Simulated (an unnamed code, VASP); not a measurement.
GaAs in VASP and in the unnamed code

```
As Ga
1.0
    -2.42746    2.57798    1.45452
     2.42746   -2.57798    1.45452
     2.42746    2.57798   -1.45452
As Ga
1 1
Direct
  0.95242 0.95242 0.00000
  0.60206 0.10206 0.50000
```

Change from the starting cell: volume scaled by 0.94.

Alike in both runs: task single point; functional PBE; k mesh 10 × 10 × 10; occupations fermi-dirac, width 0.05 eV; no spin polarisation.

|  | VASP | unnamed code |
| --- | --- | --- |
| version | VASP 6.6.1 | unnamed code |
| potentials or method | VASP PAW PBE potentials, release 64 (As, Ga_d) | unnamed-code PAW |
| plane-wave cutoff (eV) | 520 | 420 |
| valence electrons in the cell | 18 | 28 |

VASP gave:

```
gap on the k mesh at the Fermi level (eV)       : none
pressure (GPa)                                  : 4.6
largest component of the traceless stress (GPa) : 0.91
rms of the force components (eV/Å)              : 0.002
```

**Question.** What did the unnamed code give for the same quantities?

**Answer.** gap on the k mesh at the Fermi level (eV): none; pressure (GPa): 4.4; largest component of the traceless stress (GPa): 0.95; rms of the force components (eV/Å): 0.003.

Atom by atom the forces differ by 0.001 eV/Å (rms over components). A gap of «none» marks a metal or a gap that the smearing closes. The two sets of potentials don't hold the same shells in valence.

Cost of the runs:

- unnamed code: 4.3 s of wall time on 2 threads of an Arm Neoverse V2, started by `dft run input.yaml --threads 2 --pin off --max-ram 5120MiB --backend cpu --events-out ev --progress --plain --runs-dir out`.

Each time is that of a single run on a shared host, so it is rough. A time includes anything else that the run computed. The unnamed code was a development build.
